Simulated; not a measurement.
## MoPt under changes of volume

One of the cells (15.605 Å³/atom); the others are scaled copies at fixed shape and fractional positions:

```
CELL_PARAMETERS angstrom
2.82147 0.00000 0.00000
-1.41074 2.44347 0.00000
0.00000 0.00000 4.52709
ATOMIC_POSITIONS crystal
Pt 0.33333 0.66667 0.50000
Mo 0.66667 0.33333 0.00000
```

The cell comes from a database or a generator and needn't be the stable form of this composition.

```yaml
Program: an electronic-structure code
Functional: PBEsol
Potentials_or_basis: all-electron LAPW, scalar-relativistic
Cutoff: 259 eV (chosen from the basis error)
Basis_error_allowed: 0.001 eV/atom
k_mesh: 11 × 11 × 6
Occupations: fermi-dirac, width 0.05 eV
Spin: no spin polarisation
```

```tsv
volume (Å³/atom)	energy over the lowest point (meV/atom)	pressure (GPa)
14.669	6.29	6.6
14.981	0.00	0.1
15.293	5.74	-5.7
15.605	22.11	-10.9
15.917	47.91	-15.4
16.230	?	?
16.542	123.56	-23.0
```

What does the run at 16.230 Å³/atom give?

Energy over the lowest point 82.04 meV/atom; pressure -19.5 GPa.

Worked out: A Birch-Murnaghan fit of order 3 (a polynomial in V^(-2/3)) to the other rows has its minimum at 14.98 Å³/atom with B0 = V·E''(V) = 296 GPa and B' = 4.9 at fixed shape and positions, which overstates the stiffness. It gives 82.11 meV/atom at 16.230 Å³/atom, against the run's 82.04, and -dE/dV = -19.5 GPa, against -19.5.

Energies are extrapolated to zero smearing.

Run times: 7 timed runs behind this (PBEsol single point; inputs of 2 atoms) took 83 s to 1.7 min of wall time each (median 94 s), on one thread of Intel Xeon at 2.5 GHz (Skylake/Cascade Lake). Launch command: `dft run input.yaml --threads 1 --pin off --max-ram 3072MiB --backend cpu --events-out ev --progress --plain --runs-dir out`. The hosts were shared, so the times are rough. The program was a development build.
